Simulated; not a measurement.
FeNi (R-3m); spiral at q = 0.

```
Fe Ni
1.0
     1.25793    0.72627    4.13165
    -1.25793    0.72627    4.13165
     0.00000   -1.45254    4.13165
Fe Ni
1 1
Direct
  0.00000 0.00000 0.00000
  0.50000 0.50000 0.50000
```

The geometry is a structure from the Materials Project, held fixed and not relaxed.

Settings: LDA, 12×12×12 k mesh, Fermi–Dirac smearing of 0.05 eV. PAW means the program on its default frozen-core files. Site moments are integrated in spheres about the atoms. Start moments (μB): Fe1 2.4, Ni2 0.7.

Iteration by iteration:

```json
{"iteration": "1", "Harris–Foulkes energy less the last (meV)": "-50.311", "density residual (eV)": "2.0e+00", "∫|m| (μB)": "2.8684"}
{"iteration": "2", "Harris–Foulkes energy less the last (meV)": "-2640.583", "density residual (eV)": "8.3e+01", "∫|m| (μB)": "2.3194"}
{"iteration": "3", "Harris–Foulkes energy less the last (meV)": "-14.056", "density residual (eV)": "1.5e+00", "∫|m| (μB)": "2.8018"}
{"iteration": "4", "Harris–Foulkes energy less the last (meV)": "23.013", "density residual (eV)": "3.8e-01", "∫|m| (μB)": "2.9020"}
{"iteration": "5", "Harris–Foulkes energy less the last (meV)": "29.112", "density residual (eV)": "4.4e-02", "∫|m| (μB)": "2.9852"}
{"iteration": "6", "Harris–Foulkes energy less the last (meV)": "21.812", "density residual (eV)": "2.2e-03", "∫|m| (μB)": "3.0399"}
{"iteration": "7", "Harris–Foulkes energy less the last (meV)": "26.897", "density residual (eV)": "7.1e-04", "∫|m| (μB)": "3.1009"}
{"iteration": "8", "Harris–Foulkes energy less the last (meV)": "15.353", "density residual (eV)": "6.2e-03", "∫|m| (μB)": "3.1228"}
{"iteration": "9", "Harris–Foulkes energy less the last (meV)": "13.203", "density residual (eV)": "1.5e-04", "∫|m| (μB)": "3.1479"}
{"iteration": "10", "Harris–Foulkes energy less the last (meV)": "7.706", "density residual (eV)": "1.1e-04", "∫|m| (μB)": "3.1619"}
{"iteration": "11", "Harris–Foulkes energy less the last (meV)": "4.618", "density residual (eV)": "2.0e-04", "∫|m| (μB)": "3.1764"}
{"iteration": "12", "Harris–Foulkes energy less the last (meV)": "2.892", "density residual (eV)": "6.0e-04", "∫|m| (μB)": "3.1866"}
{"iteration": "13", "Harris–Foulkes energy less the last (meV)": "1.908", "density residual (eV)": "1.6e-05", "∫|m| (μB)": "3.1935"}
{"iteration": "14", "Harris–Foulkes energy less the last (meV)": "1.274", "density residual (eV)": "2.7e-05", "∫|m| (μB)": "3.2016"}
{"iteration": "15", "Harris–Foulkes energy less the last (meV)": "0.868", "density residual (eV)": "2.5e-05", "∫|m| (μB)": "3.2078"}
{"iteration": "16", "Harris–Foulkes energy less the last (meV)": "0.579", "density residual (eV)": "5.5e-04", "∫|m| (μB)": "3.2154"}
{"iteration": "17", "Harris–Foulkes energy less the last (meV)": "-4.423", "density residual (eV)": "1.2e-01", "∫|m| (μB)": "3.1925"}
{"iteration": "18", "Harris–Foulkes energy less the last (meV)": "0.300", "density residual (eV)": "8.2e-06", "∫|m| (μB)": "3.2216"}
{"iteration": "19", "Harris–Foulkes energy less the last (meV)": "0.030", "density residual (eV)": "2.1e-05", "∫|m| (μB)": "3.2354"}
{"iteration": "20", "Harris–Foulkes energy less the last (meV)": "0.011", "density residual (eV)": "1.4e-05", "∫|m| (μB)": "3.2421"}
{"iteration": "21", "Harris–Foulkes energy less the last (meV)": "0.000", "density residual (eV)": "1.7e-05", "∫|m| (μB)": "3.2408"}
{"iteration": "22", "Harris–Foulkes energy less the last (meV)": "0.000", "density residual (eV)": "1.3e-05", "∫|m| (μB)": "3.2406"}
{"iteration": "23", "Harris–Foulkes energy less the last (meV)": "0.000", "density residual (eV)": "2.5e-07", "∫|m| (μB)": "3.2409"}
{"iteration": "24", "Harris–Foulkes energy less the last (meV)": "0.000", "density residual (eV)": "4.9e-09", "∫|m| (μB)": "3.2409"}
```

Site moments (μB): Fe1 2.41, Ni2 0.71. Cell moment 3.08 μB in the turning frame.

The PAW files were made with PBE; the program remakes their cores once for the run's functional and then keeps them frozen. The runs typed with the search for lower states off end where their start leads. The magnetic state is the one that this cell and start allow. It needn't be the compound's measured order, which may need a larger cell or be absent.

The run behind this (2 atoms in its input) took 61 s of wall time on 2 threads of Arm Neoverse V2, with a peak memory of 0.58 GiB. The command was `dft run input.yaml --threads 2 --pin off --max-ram 5120MiB --backend cpu --events-out ev --progress --plain --runs-dir out`. The host was shared, so the time is rough. The program was a development build.
